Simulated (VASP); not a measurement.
# CuI (P6_3mc) in VASP: a series of runs

One crystal, CuI, is run at these levels: PBE; tasks: electric field gradients.

Program: VASP 6.6.1. These are calculated values, not measurements. Logs are shortened: lines on timing, memory, paths and dates and some standing lists are left out, and cuts for length are marked.

### Step 1. Starting point

Symmetry: P6_3mc, No. 186, hexagonal system. Conventional cell: a = 4.310 Å, b = 4.310 Å, c = 7.090 Å, α = 90.00°, β = 90.00°, γ = 120.00°. Cu (site symmetry 3m) is surrounded by 4 I at 2.62 to 2.73 Å. I (site symmetry 3m) has 4 Cu at 2.62 to 2.73 Å as nearest neighbours.

Measurements of this composition are mostly on another form, of space group No. 216.

### Step 2. Electric field gradients, PBE

Input file INCAR:

```
  PREC = Accurate
  ENCUT = 520
  EDIFF = 1E-8
  ISMEAR = -1
  SIGMA = 0.03
  LREAL = False
  LASPH = True
  NELM = 100
  ALGO = Fast
  ISIF = 2
  LWAVE = False
  LCHARG = False
  GGA = PE
  LEFG = True
  NBANDS = 26
```

Input file KPOINTS:

```
regular mesh
0
Gamma
  11 11 6
```

Input file POSCAR:

```
CuI
1.0
    4.3100002207      0.0000000000      0.0000000000
   -2.1550001104      3.7325696814      0.0000000000
    0.0000000000      0.0000000000      7.0900000000
Cu I
2 2
Direct
    0.3333333333      0.6666666667      0.0000000000
    0.6666666667      0.3333333333      0.5000000000
    0.3333333333      0.6666666667      0.3850000000
    0.6666666667      0.3333333333      0.8850000000
```

Potentials or basis: VASP PAW PBE potentials, release 64 (Cu, I).

On the command line:

```sh
$ cat potpaw_PBE.64/Cu/POTCAR potpaw_PBE.64/I/POTCAR > POTCAR
$ mpirun -np 1 vasp_std > vasp.out
```

OUTCAR:

```text
PREC = Accurate
   ENCUT = 520
   EDIFF = 1E-8
   ISMEAR = -1
   LREAL = False
   LASPH = True
   NELM = 100
   ISIF = 2
   GGA = PE

 ion  position               nearest neighbor table
   1  0.333  0.667  0.000-   4 2.62   4 2.62   4 2.62   3 2.73
   2  0.667  0.333  0.500-   3 2.62   3 2.62   3 2.62   4 2.73
   3  0.333  0.667  0.385-   2 2.62   2 2.62   2 2.62   1 2.73
   4  0.667  0.333  0.885-   1 2.62   1 2.62   1 2.62   2 2.73

  LATTYP: Found a hexagonal cell.
 ALAT       =     4.3100002207
 C/A-ratio  =     1.6450115167

  Lattice vectors:

 A1 = (   4.3100002207,   0.0000000000,   0.0000000000)
 A2 = (  -2.1550001104,   3.7325696814,   0.0000000000)
 A3 = (   0.0000000000,   0.0000000000,   7.0900000000)

Analysis of symmetry for initial positions (statically):
=====================================================================
 Subroutine PRICEL returns:
 Original cell was already a primitive cell.

 Routine SETGRP: Setting up the symmetry group for a
 hexagonal supercell.

 Subroutine GETGRP returns: Found 12 space group operations
 (whereof  6 operations were pure point group operations)
 out of a pool of 24 trial point group operations.

The static configuration has the point symmetry C_3v.
 The point group associated with its full space group is C_6v.

Analysis of symmetry for dynamics (positions and initial velocities):
=====================================================================
 Subroutine PRICEL returns:
 Original cell was already a primitive cell.

 Routine SETGRP: Setting up the symmetry group for a
 hexagonal supercell.

 Subroutine GETGRP returns: Found 12 space group operations
 (whereof  6 operations were pure point group operations)
 out of a pool of 24 trial point group operations.

The dynamic configuration has the point symmetry C_3v.
 The point group associated with its full space group is C_6v.

 Subroutine INISYM returns: Found 12 space group operations
 (whereof  6 operations are pure point group operations),
 and found     1 'primitive' translations

----------------------------------------------------------------------------------------

                                     Primitive cell

  volume of cell :     114.0595

  direct lattice vectors                    reciprocal lattice vectors
     4.310000221  0.000000000  0.000000000     0.232018550  0.133955972  0.000000000
    -2.155000110  3.732569681  0.000000000     0.000000000  0.267911944  0.000000000
     0.000000000  0.000000000  7.090000000     0.000000000  0.000000000  0.141043724

  length of vectors
     4.310000221  4.310000221  7.090000000     0.267911944  0.267911944  0.141043724

  position of ions in fractional coordinates (direct lattice)
     0.333333333  0.666666667  0.000000000
     0.666666667  0.333333333  0.500000000
     0.333333333  0.666666667  0.385000000
     0.666666667  0.333333333  0.885000000

  ion indices of the primitive-cell ions
   primitive index   ion index
                 1           1
                 2           2
                 3           3
                 4           4

----------------------------------------------------------------------------------------

 KPOINTS: regular mesh

Automatic generation of k-mesh.
 Grid dimensions read from file:
 generate k-points for:   11   11    6

 Generating k-lattice:

  Cartesian coordinates                     Fractional coordinates (reciprocal lattice)
     0.021092595  0.012177816  0.000000000     0.090909091  0.000000000  0.000000000
     0.000000000  0.024355631  0.000000000     0.000000000  0.090909091  0.000000000
     0.000000000  0.000000000  0.023507287     0.000000000  0.000000000  0.166666667

  Length of vectors
     0.024355631  0.024355631  0.023507287

  Shift w.r.t. Gamma in fractional coordinates (k-lattice)
     0.000000000  0.000000000  0.000000000

 Subroutine IBZKPT returns following result:
 ===========================================

 Found     64 irreducible k-points:

 Following reciprocal coordinates:
            Coordinates               Weight
  0.000000  0.000000  0.000000      1.000000
  0.090909  0.000000  0.000000      6.000000
  0.181818  0.000000  0.000000      6.000000
  0.272727  0.000000  0.000000      6.000000
  0.363636  0.000000  0.000000      6.000000
  0.454545 -0.000000  0.000000      6.000000
[... 16 lines left out ...]
  0.090909  0.090909  0.166667     12.000000
  0.181818  0.090909  0.166667     24.000000
 [... further k-points ...]
   k-points           NKPTS =     64   k-points in BZ     NKDIM =     64   number of bands    NBANDS=     26
   number of dos      NEDOS =    301   number of ions     NIONS =      4
   total plane-waves  NPLWV =  55296
   dimension x,y,z NGX =    32 NGY =   32 NGZ =   54
   dimension x,y,z NGXF=    64 NGYF=   64 NGZF=  108
   ions per type =               2   2
   NGX,Y,Z   is equivalent  to a cutoff of  12.34, 12.34, 12.66 a.u.
   NGXF,Y,Z  is equivalent  to a cutoff of  24.69, 24.69, 25.32 a.u.
 SYSTEM =  unknown system
   PREC   = accura    normal or accurate (medium, high low for compatibility)
   ISTART =      0    job   : 0-new  1-cont  2-samecut
   ICHARG =      2    charge: 1-file 2-atom 10-const
   ISPIN  =      1    spin polarized calculation?
   LNONCOLLINEAR =      F non collinear calculations
   LSORBIT =      F    spin-orbit coupling
   LASPH  =      T    aspherical Exc in radial PAW
   ENCUT  =  520.0 eV  38.22 Ry    6.18 a.u.   8.01  8.01 13.18*2*pi/ulx,y,z
   NELM   =    100;   NELMIN=  2; NELMDL= -5     # of ELM steps
   EDIFF  = 0.1E-07   stopping-criterion for ELM
   LREAL  =      F    real-space projection
   EDIFFG = 0.1E-06   stopping-criterion for IOM
   NSW    =      0    number of steps for IOM
   IBRION =     -1    ionic relax: 0-MD 1-quasi-New 2-CG
   NFREE  =      0    steps in history (QN), initial steepest desc. (CG)
   ISIF   =      2    stress and relaxation
   ISYM   =      2    0-nonsym 1-usesym 2-fastsym
   POTIM  = 0.5000    time-step for ionic-motion
   TEBEG  =    0.0;   TEEND  =   0.0 temperature during run
   PSTRESS=    0.0 pullay stress
   NELECT =      36.0000    total number of electrons
   NUPDOWN=      -1.0000    fix difference up-down
   EMIN   =  10.00;   EMAX   =-10.00  energy-range for DOS
   EFERMI =   0.00;   METHOD = LEGACY
   ISMEAR =    -1;   SIGMA  =   0.03  broadening in eV -4-tet -1-fermi 0-gaus
   EFERMI_NEDOS =   21; number of points for ismear=-14 and -15
   IALGO  =     68    algorithm
   IMIX   =      4    mixing-type and parameters
     AMIX     =   0.40;   BMIX     =  1.00
     AMIX_MAG =   1.60;   BMIX_MAG =  1.00
  volume/ion in A,a.u.               =      28.51       192.43
  Fermi-wavevector in a.u.,A,eV,Ry     =   1.114633  2.106351 16.903966  1.242406
  Thomas-Fermi vector in A             =   2.251230
   LORBIT       =      0    0 simple, 1 ext, 2 COOP (PROOUT), +10 PAW based schemes
   GGA     = PE    functional components
   LHFCALC =     F    Hartree Fock is set to
   AEXX    =    0.0000 exact exchange contribution
   IVDW    =     0    specifies the selected vdW correction
   LEPSILON=     F    determine dielectric tensor
   LRPA    =     F    only Hartree local field effects (RPA)
 non-spin polarized calculation
 RMM-DIIS sequential band-by-band and
  energy-cutoff  :      520.00
  volume of cell :      114.06
 maximum number of plane-waves:      3088
   NGX = 17   NGY = 17   NGZ = 27

 number of electron      36.0000007 magnetization

 Free energy of the ion-electron system (eV)
  ---------------------------------------------------
  ext. energy  EPLUGINS =         0.00000000
  ---------------------------------------------------
  free energy    TOTEN  =       -11.09911327 eV

  energy without entropy =      -11.09911327  energy(sigma->0) =      -11.09911327

 E-fermi :   4.7790     XC(G=0):  -8.8228

 val. band max:        4.2039949608   @ k =   0.0000   0.0000   0.0000
 cond. band min:       5.3269587762   @ k =   0.0000   0.0000   0.0000
 fundamental gap:      1.1229638154
 Fermi energy:         4.7790156118

 k-point     1 :       0.0000    0.0000    0.0000
  band No.  band energies     occupation
      1      -9.7123      2.00000
      2      -9.2101      2.00000
      3      -1.1572      2.00000
      4       0.5582      2.00000
      5       0.5582      2.00000
      6       0.6065      2.00000
[... 18 lines left out ...]
     25      10.1115      0.00000
     26      11.9735      0.00000

 k-point     2 :       0.0909    0.0000    0.0000
  band No.  band energies     occupation
      1      -9.6789      2.00000
      2      -9.1909      2.00000
      3      -1.1066      2.00000
      4       0.4221      2.00000
      5       0.4863      2.00000
      6       0.5440      2.00000
[... 18 lines left out ...]
     25      10.3356      0.00000
     26      11.4396      0.00000

 k-point     3 :       0.1818    0.0000    0.0000
  band No.  band energies     occupation
      1      -9.5849      2.00000
      2      -9.1400      2.00000
      3      -0.9687      2.00000
      4       0.0681      2.00000
      5       0.1731      2.00000
      6       0.5191      2.00000
[... 18 lines left out ...]
     25      10.6923      0.00000
     26      10.9502      0.00000

 k-point     4 :       0.2727    0.0000    0.0000
  band No.  band energies     occupation
      1      -9.4500      2.00000
      2      -9.0774      2.00000
      3      -0.8336      2.00000
      4      -0.3183      2.00000
      5      -0.1987      2.00000
      6       0.4952      2.00000
[... 18 lines left out ...]
     25      11.0327      0.00000
     26      11.2375      0.00000
[... 496 lines left out ...]
      1      -9.1912      2.00000
      2      -9.0276      2.00000
      3      -1.2220      2.00000
      4      -0.9148      2.00000
      5       0.1138      2.00000
      6       0.4786      2.00000
[... 18 lines left out ...]
     25      12.0497      0.00000
     26      13.2165      0.00000

 k-point    23 :       0.0909    0.0909    0.1667
  band No.  band energies     occupation
      1      -9.5871      2.00000
      2      -9.1897      2.00000
      3      -0.9273      2.00000
      4       0.1606      2.00000
      5       0.2569      2.00000
      6       0.5356      2.00000
[... 18 lines left out ...]
     25      10.6361      0.00000
     26      11.1136      0.00000

 k-point    24 :       0.1818    0.0909    0.1667
  band No.  band energies     occupation
      1      -9.4753      2.00000
      2      -9.1280      2.00000
      3      -0.8396      2.00000
      4      -0.2172      2.00000
      5       0.0047      2.00000
      6       0.4818      2.00000
[... 18 lines left out ...]
     25      11.0195      0.00000
     26      11.2547      0.00000

 [... further k-points ...]

------------------------ aborting loop because EDIFF is reached ----------------------------------------

  FORCE on cell =-STRESS in cart. coord.  units (eV):
  Direction    XX          YY          ZZ          XY          YZ          ZX
  --------------------------------------------------------------------------------------
  -------------------------------------------------------------------------------------
  Total       -0.0554783     -0.0554783     -0.6786652      0.0000000     -0.0000000      0.0000000
  in kB       -0.7792952     -0.7792952     -9.5331124      0.0000000     -0.0000000      0.0000000
  external PRESSURE =      -3.6972343 kB  Pullay stress =       0.0000000 kB

 VOLUME and BASIS-vectors are now :
 -----------------------------------------------------------------------------
  energy-cutoff  :      520.00
  volume of cell :      114.06
      direct lattice vectors                 reciprocal lattice vectors
     4.310000221  0.000000000  0.000000000     0.232018550  0.133955972  0.000000000
    -2.155000110  3.732569681  0.000000000     0.000000000  0.267911944  0.000000000
     0.000000000  0.000000000  7.090000000     0.000000000  0.000000000  0.141043724

 POSITION                                       TOTAL-FORCE (eV/Angst)
 -----------------------------------------------------------------------------------
     -0.00000      2.48838      0.00000         0.000000     -0.000000      0.146937
      2.15500      1.24419      3.54500        -0.000000      0.000000      0.146937
     -0.00000      2.48838      2.72965        -0.000000      0.000000     -0.146937
      2.15500      1.24419      6.27465         0.000000     -0.000000     -0.146937
 -----------------------------------------------------------------------------------
    total drift:                               -0.000000     -0.000000      0.000928

  FREE ENERGIE OF THE ION-ELECTRON SYSTEM (eV)
  ---------------------------------------------------
  free  energy   TOTEN  =       -11.0991132714 eV

  energy  without entropy=      -11.0991132714  energy(sigma->0) =      -11.09911327

 Electric field gradients (V/A^2)
---------------------------------------------------------------------
 ion       V_xx      V_yy      V_zz      V_xy      V_xz      V_yz
---------------------------------------------------------------------
   1      -4.959    -4.954     9.913     0.004     0.000    -0.000
   2      -4.959    -4.954     9.913     0.004    -0.000     0.000
   3      13.607    13.607   -27.214    -0.000     0.000    -0.000
   4      13.607    13.607   -27.214    -0.000    -0.000     0.000
---------------------------------------------------------------------

 Electric field gradients after diagonalization (V/A^2)
 (convention: |V_zz| > |V_xx| > |V_yy|)
----------------------------------------------------------------------
 ion       V_xx      V_yy      V_zz     asymmetry (V_yy - V_xx)/ V_zz
----------------------------------------------------------------------
   1      -4.962    -4.951     9.913       0.001
   2      -4.962    -4.951     9.913       0.001
   3      13.607    13.607   -27.214       0.000
   4      13.607    13.607   -27.214       0.000
----------------------------------------------------------------------

           NMR quadrupolar parameters

 Cq : quadrupolar parameter    Cq=e*Q*V_zz/h
 eta: asymmetry parameters     (V_yy - V_xx)/ V_zz
 Q  : nuclear electric quadrupole moment in mb (millibarn)
----------------------------------------------------------------------
 ion       Cq(MHz)       eta       Q (mb)
----------------------------------------------------------------------
   1       0.024       0.001       1.000
   2       0.024       0.001       1.000
   3      -0.066       0.000       1.000
   4      -0.066       0.000       1.000
----------------------------------------------------------------------
```

It took 3.9 min on 1 thread of Intel Xeon Platinum 8488C (Sapphire Rapids), shared host; peak memory 0.34 GiB.

Results:

| Quantity | Value |
| --- | --- |
| Free energy | -11.0991 eV |
| Pressure | -0.4 GPa |
| Largest force | 0.147 eV/Å |
| Band gap on the k mesh | 1.12 eV, direct |

Forces in eV/Å, atoms in the order of the input:
```
Cu   0.000  0.000  0.147
Cu   0.000  0.000  0.147
I    0.000  0.000 -0.147
I    0.000  0.000 -0.147
```

Electric field gradients, principal values (V/Å²):
```tsv
atom	Vxx	Vyy	Vzz
1 Cu	-4.951	-4.962	9.913
2 Cu	-4.951	-4.962	9.913
3 I	13.607	13.607	-27.214
4 I	13.607	13.607	-27.214
```

Caveat: spin-orbit coupling is left out, which moves the levels of the heavy elements; an odd mesh through Γ misses points on the zone boundary, where band edges often lie.

### Step 3. Electric field gradients, PBE

Input file INCAR:

```
  ALGO = Fast
  EDIFF = 1E-8
  ENCUT = 520
  GGA = PE
  ISIF = 2
  ISMEAR = -1
  LASPH = T
  LCHARG = F
  LEFG = T
  LREAL = F
  LWAVE = F
  NBANDS = 26
  NELM = 100
  PREC = Accurate
  SIGMA = 0.03
```

Input file KPOINTS:

```
k-points
0
Gamma
  11 11 6
```

POSCAR is that of step 2.

Potentials or basis: VASP PAW PBE potentials, release 64 (Cu, I).

On the command line:

```sh
$ cat potpaw_PBE.64/Cu/POTCAR potpaw_PBE.64/I/POTCAR > POTCAR
$ mpirun -np 1 vasp_std > vasp.out
```

OUTCAR:

```text
EDIFF = 1E-8
   ENCUT = 520
   GGA = PE
   ISIF = 2
   ISMEAR = -1
   LASPH = T
   LREAL = F
   NELM = 100
   PREC = Accurate

 ion  position               nearest neighbor table
   1  0.333  0.667  0.000-   4 2.62   4 2.62   4 2.62   3 2.73
   2  0.667  0.333  0.500-   3 2.62   3 2.62   3 2.62   4 2.73
   3  0.333  0.667  0.385-   2 2.62   2 2.62   2 2.62   1 2.73
   4  0.667  0.333  0.885-   1 2.62   1 2.62   1 2.62   2 2.73

  LATTYP: Found a hexagonal cell.
 ALAT       =     4.3100002207
 C/A-ratio  =     1.6450115167

  Lattice vectors:
[... 927 lines left out ...]
 ion       V_xx      V_yy      V_zz      V_xy      V_xz      V_yz
---------------------------------------------------------------------
   1      -4.959    -4.954     9.913     0.004     0.000    -0.000
   2      -4.959    -4.954     9.913     0.004    -0.000     0.000
   3      13.607    13.607   -27.214    -0.000     0.000    -0.000
   4      13.607    13.607   -27.214    -0.000    -0.000     0.000
---------------------------------------------------------------------

 Electric field gradients after diagonalization (V/A^2)
 (convention: |V_zz| > |V_xx| > |V_yy|)
----------------------------------------------------------------------
 ion       V_xx      V_yy      V_zz     asymmetry (V_yy - V_xx)/ V_zz
----------------------------------------------------------------------
   1      -4.962    -4.951     9.913       0.001
   2      -4.962    -4.951     9.913       0.001
   3      13.607    13.607   -27.214       0.000
   4      13.607    13.607   -27.214       0.000
----------------------------------------------------------------------

           NMR quadrupolar parameters

 Cq : quadrupolar parameter    Cq=e*Q*V_zz/h
 eta: asymmetry parameters     (V_yy - V_xx)/ V_zz
 Q  : nuclear electric quadrupole moment in mb (millibarn)
----------------------------------------------------------------------
 ion       Cq(MHz)       eta       Q (mb)
----------------------------------------------------------------------
   1       0.024       0.001       1.000
   2       0.024       0.001       1.000
   3      -0.066       0.000       1.000
   4      -0.066       0.000       1.000
----------------------------------------------------------------------
```

OSZICAR:

```text
N       E                     dE             d eps       ncg     rms          rms(c)
DAV:   1     0.273598528427E+03    0.27360E+03   -0.14880E+04  3328   0.148E+03
DAV:   2     0.151268762617E+02   -0.25847E+03   -0.24555E+03  3336   0.309E+02
DAV:   3    -0.101588121581E+02   -0.25286E+02   -0.24741E+02  4460   0.119E+02
DAV:   4    -0.114450407608E+02   -0.12862E+01   -0.12819E+01  4392   0.238E+01
[... 13 lines left out ...]
RMM:  18    -0.110991132166E+02   -0.32204E-06   -0.99289E-08  3822   0.285E-03    0.215E-03
RMM:  19    -0.110991133381E+02   -0.12158E-06   -0.15830E-07  4022   0.392E-03    0.373E-03
RMM:  20    -0.110991133088E+02    0.29378E-07   -0.28183E-08  3057   0.209E-03    0.330E-03
RMM:  21    -0.110991132738E+02    0.34983E-07   -0.10937E-08  2528   0.786E-04    0.267E-03
RMM:  22    -0.110991132714E+02    0.23492E-08   -0.36067E-09  2251   0.673E-04
   1 F= -.11099113E+02 E0= -.11099113E+02  d E =-.520150E-10
```

Run time: 4.1 min. Hardware: 1 thread of Intel Xeon Platinum 8488C (Sapphire Rapids), shared host; peak memory 0.33 GiB.

What came out:

* Free energy: -11.0991 eV
* Pressure: -0.4 GPa
* Largest force: 0.147 eV/Å
* Band gap on the k mesh: 1.12 eV, direct

Forces on the atoms (eV/Å):
```
Cu   0.000  0.000  0.147
Cu   0.000  0.000  0.147
I    0.000  0.000 -0.147
I    0.000  0.000 -0.147
```

Stress tensor (GPa, compression positive):
```
-0.08  0.00  0.00
 0.00 -0.08  0.00
 0.00  0.00 -0.95
```

Electric field gradients, principal values (V/Å²):
| atom | Vxx | Vyy | Vzz |
| --- | --- | --- | --- |
| 1 Cu | -4.951 | -4.962 | 9.913 |
| 2 Cu | -4.951 | -4.962 | 9.913 |
| 3 I | 13.607 | 13.607 | -27.214 |
| 4 I | 13.607 | 13.607 | -27.214 |

Caveat: spin-orbit coupling is left out, which moves the levels of the heavy elements; an odd mesh through Γ misses points on the zone boundary, where band edges often lie. PBE gaps usually lie below the measured ones, often by a third to a half.
